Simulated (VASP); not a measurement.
The system is BaSrMgWO6.

```xyz
10
Lattice="0.0000 4.0680 4.0680 4.0680 0.0000 4.0680 4.0680 4.0680 0.0000" Properties=species:S:1:pos:R:3 pbc="T T T"
Ba    2.0340    2.0340    2.0340
Sr    6.1020    6.1020    6.1020
Mg    4.0680    4.0680    4.0680
W     0.0000    0.0000    0.0000
O     4.0680    1.9595    4.0680
O     4.0680    4.0680    1.9595
O     1.9595    4.0680    4.0680
O     4.0680    6.1765    4.0680
O     4.0680    4.0680    6.1765
O     6.1765    4.0680    4.0680
```

The cell comes from a database or a generator and needn't be the stable form of this composition.

```yaml
Program: VASP 6.6.1
Task: relaxation of cell and atoms
Functional: LDA
Potentials_or_basis: VASP PAW LDA potentials, release 64 (Ba_sv, Sr_sv, Mg, W_sv, O)
Cutoff: 600 eV
k_mesh: 6 × 6 × 6
Occupations: gaussian, width 0.03 eV
Spin: no spin polarisation
```

At the start: pressure -12.3 GPa; volume 13.46 Å³/atom.

Where does the relaxation end?

Over 14 steps the energy falls by 41.8 meV/atom and the volume is 12.39 Å³/atom (-7.9 %); space group F-43m (No. 216, to 0.05 Å).

The path:
| step | energy change (eV) | largest force (eV/Å) | pressure (GPa) | volume (Å³) |
| --- | --- | --- | --- | --- |
| 1 | 0.0000 | 0.7072 | -12.29 | 134.64 |
| 2 | 0.5686 | 3.5614 | 23.12 | 115.50 |
| 3 | -0.3620 | 0.6293 | -1.43 | 126.71 |
| 4 | -0.3622 | 0.6609 | -1.22 | 126.56 |
| 5 | -0.4176 | 0.0895 | 0.04 | 123.73 |
| 6 | -0.4183 | 0.0106 | -0.11 | 124.01 |
| 7 | -0.4183 | 0.0250 | -0.12 | 123.96 |
| 8 | -0.4181 | 0.0156 | 0.30 | 123.75 |
| 9 | -0.4183 | 0.0135 | 0.04 | 123.91 |
| 10 | -0.4183 | 0.0153 | 0.04 | 123.91 |
| 11 | -0.4183 | 0.0176 | 0.00 | 123.93 |
| 12 | -0.4183 | 0.0161 | 0.00 | 123.92 |
| 13 | -0.4183 | 0.0153 | 0.00 | 123.91 |
| 14 | -0.4183 | 0.0030 | 0.05 | 123.94 |

Final structure:
```yaml
crystal:
  lattice:
    - [0.00000, 3.95724, 3.95724]
    - [3.95724, 0.00000, 3.95724]
    - [3.95724, 3.95724, 0.00000]
  atoms:
    - { symbol: Ba, position: [0.25000, 0.25000, 0.25000] }
    - { symbol: Sr, position: [0.75000, 0.75000, 0.75000] }
    - { symbol: Mg, position: [0.50000, 0.50000, 0.50000] }
    - { symbol: W, position: [0.00000, 0.00000, 0.00000] }
    - { symbol: O, position: [0.24215, 0.75785, 0.24215] }
    - { symbol: O, position: [0.24215, 0.24215, 0.75785] }
    - { symbol: O, position: [0.75785, 0.24215, 0.24215] }
    - { symbol: O, position: [0.75785, 0.24215, 0.75785] }
    - { symbol: O, position: [0.75785, 0.75785, 0.24215] }
    - { symbol: O, position: [0.24215, 0.75785, 0.75785] }
```

Timing: the LDA cell relaxation behind this (10 atoms in its input) took 9.9 min on 2 MPI ranks of Intel Xeon Platinum 8175M (Skylake/Cascade Lake). Command: `mpirun -np 2 vasp_std > vasp.out`. The host was shared with other jobs.
